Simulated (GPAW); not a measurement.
# K2Se in GPAW: convergence with k mesh

Input of the first run (k mesh 2 × 2 × 2); the others differ in this setting and in those tied to it:

run.py

```python
from ase.dft.bandgap import bandgap
from ase.io import read, write
from ase.units import GPa
from gpaw import GPAW, PW, setup_paths

setup_paths.insert(0, '.')

atoms = read('K2Se.xyz')

calc = GPAW(mode=PW(600),
            xc='PBE',
            kpts={'size': (2, 2, 2), 'gamma': True},
            occupations={'name': 'fermi-dirac', 'width': 0.05},
            setups={'K': 'jth', 'Se': 'jth'},
            nbands=-10,
            convergence={'density': 1e-05, 'energy': 1e-05},
            maxiter=100,
            txt='gpaw.txt')
atoms.calc = calc
energy = atoms.get_potential_energy()
forces = atoms.get_forces()
stress = atoms.get_stress()
calc.write('gs.gpw')
write('result.traj', atoms)
print(f'Energy: {energy:.6f} eV')
print('Forces (eV/A):')
print(forces.round(4))
print('Stress (GPa):', (stress / GPa).round(3))
print('Fermi level:', round(calc.get_fermi_level(), 4), 'eV')
print(f'Gap: {bandgap(calc)[0]:.4f} eV, direct: {bandgap(calc, direct=True)[0]:.4f} eV')
```

File K2Se.xyz:

```xyz
3
Lattice="0.0000000000 3.8380000000 3.8380000000 3.8380000000 0.0000000000 3.8380000000 3.8380000000 3.8380000000 0.0000000000" Properties=species:S:1:pos:R:3 pbc="T T T"
Se     0.0000000000      0.0000000000      0.0000000000
K      5.7570000000      5.7570000000      5.7570000000
K      1.9190000000      1.9190000000      1.9190000000
```

Potentials or basis: JTH PAW 2.0, PBE, pw.

Run with:

```bash
$ OMP_NUM_THREADS=1 python run.py
```

Hardware: 1 thread of AMD EPYC 7R43 64-Core Processor (Zen 3) (shared host).

Task: The values tried are 2 × 2 × 2, 3 × 3 × 3, 4 × 4 × 4, 5 × 5 × 5, 6 × 6 × 6, 7 × 7 × 7, 8 × 8 × 8, loosest first. From which on does the gap on the mesh stay within 0.01 eV of the tightest run that finished?

Result: From 3 × 3 × 3 on.

```tsv
k mesh	energy less the tightest run, at zero smearing (meV/atom)	pressure (GPa)	gap on the mesh (eV)	SCF cycles	CPU time (s)	peak memory (GiB)
2 × 2 × 2	35.08	1.29	2.060	13	8.2	0.18
3 × 3 × 3	1.61	1.22	2.126	13	9.2	0.18
4 × 4 × 4	0.18	1.22	2.121	13	13	0.19
5 × 5 × 5	0.02	1.22	2.123	13	14	0.19
6 × 6 × 6	0.00	1.22	2.121	13	19	0.2
7 × 7 × 7	0.00	1.22	2.122	13	27	0.21
8 × 8 × 8	0.00	1.22	2.122	13	36	0.23
```

Against the tightest run, the energy stays within 1 meV/atom from 4 × 4 × 4 on; the pressure stays within 0.1 GPa from 2 × 2 × 2 on. Meshes of other sizes hit other points, so gaps and Fermi surfaces needn't settle smoothly. The tightest run that finished is the yardstick and may itself not be fully converged.

Caveat, for the tightest run too: the program truncates these outside data sets.
